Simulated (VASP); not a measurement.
Runs of VASP 6.6.1 on K. The typed cell holds 2 atoms: a = 4.797 Å, b = 4.797 Å, c = 8.308 Å, α = 73.22°, β = 73.22°, γ = 60.00°. This isn't the form of K at room conditions, which is bcc.

```tsv
task	level	spin	cell	cutoff (eV)	smearing	gap on the mesh (eV)	pressure (GPa)	relaxed volume (Å³/atom)	largest force (eV/Å)
relaxation of cell and atoms	PBEsol	off	relaxed from: a zone-boundary wave of random shape, sigma 0.15 Å	600	methfessel-paxton 0.1 eV	none	0.0	(b)	0.01
relaxation of cell and atoms	PBE	off	relaxed from: a zone-boundary wave of random shape, sigma 0.15 Å	600	methfessel-paxton 0.1 eV	none	0.0	73.49	0.01
single point	PBE	off	a zone-boundary wave of random shape, sigma 0.15 Å	520	fermi-dirac 0.05 eV	none	-0.2	-	0.08
hyperfine couplings	RPBE+D3	collinear, ferrimagnetic start	a zone-boundary wave of random shape, sigma 0.15 Å	520	methfessel-paxton 0.2 eV	none	-0.3	-	(a)
```

Alike in all rows: potentials or basis VASP PAW PBE potentials, release 64 (K_sv); k mesh 7 × 7 × 4.

Q: Estimate the missing entries.

A: (a) 0.13; (b) 70.87.

Caveats: the PAW data sets were made with another functional, which shifts forces and pressure a little (some runs); pairwise dispersion overbinds metals, which lowers pressure and volume (some runs).

A gap of «none» marks a metal or a gap under the smearing width.

Timing: 4 timed runs behind this (inputs of 2 atoms) took 90 s to 22 min of wall time each, on one MPI rank of Intel Xeon 6975P-C (Granite Rapids). Among them: PBE single point, 90 s; PBEsol cell relaxation, 21 min; PBE cell relaxation, 22 min. Launch command: `mpirun -np 1 vasp_std > vasp.out`. The times give a sense of scale, and aren't a controlled comparison. The hosts were shared, so the times are rough.
